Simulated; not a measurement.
**HfPbO3 under changes of volume**

One of the cells (14.351 Å³/atom); the others are scaled copies at fixed shape and fractional positions:

```
Pb Hf O
1.0
     4.15548    0.00000    0.00000
     0.00000    4.15548    0.00000
     0.00000    0.00000    4.15548
Pb Hf O
1 1 3
Direct
  0.00000 0.00000 0.00000
  0.50000 0.50000 0.50000
  0.50000 0.50000 0.00000
  0.50000 0.00000 0.50000
  0.00000 0.50000 0.50000
```

The cell comes from a database or a generator and needn't be the stable form of this composition.

```yaml
Program: an electronic-structure code
Functional: PBE
Potentials_or_basis: all-electron LAPW, scalar-relativistic
Cutoff: 429 eV (chosen from the basis error)
Basis_error_allowed: 0.001 eV/atom
k_mesh: 7 × 7 × 7
Occupations: fermi-dirac, width 0.05 eV
Spin: no spin polarisation
```

| volume (Å³/atom) | energy over the lowest point (meV/atom) | pressure (GPa) | gap on the mesh (eV) |
| --- | --- | --- | --- |
| 13.490 | 36.98 | 13.1 | 2.88 |
| 13.777 | ? | ? | ? |
| 14.064 | 5.39 | 4.8 | 2.77 |
| 14.351 | 0.00 | 1.3 | 2.70 |
| 14.638 | 0.61 | -1.9 | 2.63 |
| 14.925 | 6.63 | -4.8 | 2.56 |
| 15.212 | 17.51 | -7.3 | 2.50 |

Problem. What does the run at 13.777 Å³/atom give?

Solution. Energy over the lowest point 17.46 meV/atom; pressure 8.7 GPa; gap on the mesh 2.85 eV.

Worked out: A Birch-Murnaghan fit of order 3 (a polynomial in V^(-2/3)) to the other rows has its minimum at 14.46 Å³/atom with B0 = V·E''(V) = 162 GPa and B' = 4.3. It gives 17.47 meV/atom at 13.777 Å³/atom, against the run's 17.46, and -dE/dV = 8.7 GPa, against 8.7. A parabola through the other rows of the gap, of slope -2.86 eV per unit of ln V there, gives 2.82 eV, against the run's 2.85.

Energies are extrapolated to zero smearing.

Caveats: spin-orbit coupling is left out, which as a rule narrows the gap of such compounds by several tenths of an eV; an odd mesh through Γ misses points on the zone boundary, where band edges often lie.

Time and hardware: 7 timed runs behind this (PBE single point; inputs of 5 atoms) took 10 to 11 s of wall time each (median 11 s), on 4 threads of Intel Xeon at 2.6 GHz (Ice Lake). Launch command: `dft run input.yaml --threads 4 --pin off --max-ram 12288MiB --backend cpu --events-out ev --progress --plain --runs-dir out`. The hosts were shared, and the program was a development build.
